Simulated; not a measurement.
input.yaml for VFe

```yaml
crystal:
  lattice:
    - [2.93950639, 0.0, 0.0]
    - [0.0, 2.93950639, 0.0]
    - [0.0, 0.0, 2.93950639]
  atoms:
    - { symbol: V, position: [0.5, 0.5, 0.5], spin: -0.57 }
    - { symbol: Fe, position: [0.0, 0.0, 0.0], spin: 1.63 }
basis:
  ecutwfc: 490
kpoints:
  mp_grid: { grid: [6, 1, 7] }
hamiltonian:
  xc: pbe
  dispersion: d3bjatm
scf:
  occupations: { method: gaussian, width: 0.1 }
  lower_state_search: "off"
output:
  forces: true
  stress: true
  eigenvalues: true
  populations: true
magnetization:
  spin_polarized: true
```

Command:

```bash
dft run input.yaml --threads 1 --pin off --max-ram 1331MiB --backend cpu --events-out ev --progress --plain --runs-dir out
```

Output, shortened (HF is the Harris–Foulkes energy, dr2 the density residual in eV):

```text
Warning: crystal.symmetry: narrowed to the stabiliser of the k-point mesh — unitary ops 48 → 8; excluded 40 operations that carry a point of the 6×1×7 mesh (shift [0, 0, 0]) off the mesh (the run samples exactly the mesh kpoints.mp_grid names, as under crystal.symmetry.detect: false, and its converged state has the mesh's symmetry, not the crystal's …
Pseudopotential: V, paw, valence charge 13, recommended cutoff 420 eV (normal)
Pseudopotential: Fe, paw, valence charge 16, recommended cutoff 420 eV (normal)
Crystal: 2 atoms, lattice volume = 25.399 Å³
Basis set: ecut = 490 eV, 619 PW (Γ), exchange–correlation on 48×48×48 points (8 copies of the dense FFT grid, shifted against one another)
Bands: 20, of which v1, the nominal top of the filled ones, is band 15 counted from 1 (14 counted from 0)
Symmetry: 8 space group operations
k-points: 16 of 42
Initial density: superposition of atomic densities
Starting moments: Σ|m| = 2.2 μB on 2 of 2 sites
SCF iter   1: HF=-7395.803730 eV  Δρ=1.59e-1 (↑6.93e-2 ↓1.59e-1) dr2=1.56e1  dr2_m=6.70e-1  M=0.520 μB ∫|m|=1.202 μB
SCF iter   2: HF=-7396.841989 eV  Δρ=2.47e-1 (↑2.24e-1 ↓2.47e-1) dr2=5.81e1  dr2_m=1.18e-1  M=0.861 μB ∫|m|=2.205 μB
SCF iter   3: HF=-7394.719065 eV  Δρ=6.94e-2 (↑2.43e-2 ↓6.94e-2) dr2=2.43e0  dr2_m=1.78e-1  M=0.529 μB ∫|m|=1.673 μB
SCF iter   4: HF=-7394.637355 eV  Δρ=2.43e-2 (↑1.71e-2 ↓2.43e-2) dr2=3.08e-1  dr2_m=1.96e-2  M=0.533 μB ∫|m|=2.044 μB
   ...
iteration 36: the SCF's residuals had fallen too slowly under its mixing. It goes on by minimising its free energy, and can end on another state than longer mixing would; under `scf.algorithm: density_mixing` no SCF does so, but by `scf.convergence.dm_fallback`
SCF iter  42: HF=-7394.710051 eV  Δρ=1.20e-5 (↑1.20e-5 ↓6.82e-6) dr2=6.19e-9  dr2_m=1.91e-8  M=-0.685 μB ∫|m|=2.009 μB
SCF iter  43: F=-7394.710051 eV  HF=-7394.710051 eV  Δρ=1.63e-6 (↑1.17e-6 ↓1.63e-6) dr2=2.55e-10  dr2_m=2.75e-10  M=-0.685 μB ∫|m|=2.008 μB
SCF iter  44: F=-7394.710051 eV  HF=-7394.710051 eV  Δρ=1.63e-6 (↑1.17e-6 ↓1.63e-6) dr2=2.55e-10  dr2_m=2.75e-10  M=-0.685 μB ∫|m|=2.008 μB
SCF 1 converged in 44 iterations: F = -7394.710051 eV  dr2 = 2.55e-10
SCF converged after 44 iterations
Stability not told: the lowest value that the SCF's own minimisation read on its close, 1.3e-1 (residual 9.6e-6), is positive but too near zero to vouch for directions that it does not look along: no lower mode is shown, and none is ruled out
Magnetization: -0.6851 μB (14.1575 up, 14.8425 down)
Absolute magnetization: 2.0079 μB (∫|ρ↑−ρ↓|, with the PAW one-centre terms)
Per-site moments (μB) at R_I (Å): [(-1.1206, 1.0500), (0.6547, 1.0500)]
Free energy (F): -7394.710051 eV
E sigma→0 (E₀):  -7394.703017 eV
Entropy (-TS):   -0.014068 eV (-7.034 meV/atom)
Fermi energy:    17.501566 eV
--- Forces (eV/Å), atoms counted from 1 ---
  atom   1  V      0.00000000     0.00000000     0.00000000
  atom   2  Fe    -0.00000000     0.00000000     0.00000000
--- Stress (GPa, compression-positive) ---
      -21.468569       0.000000       0.000000
        0.000000      -0.493717       0.000000
        0.000000       0.000000     -22.070969
  P = ⅓ Tr σ = -14.6778 GPa (-146.778 kbar)
```

Settings here are deliberately varied, not converged.

Wall times with 2 atoms in the input: PBE single point, 6.3 s; PBE+D3(BJ)+ATM single point, 25 s. They ran on one thread (processor not recorded). Each time covers all that its run computed. The program was a development build.
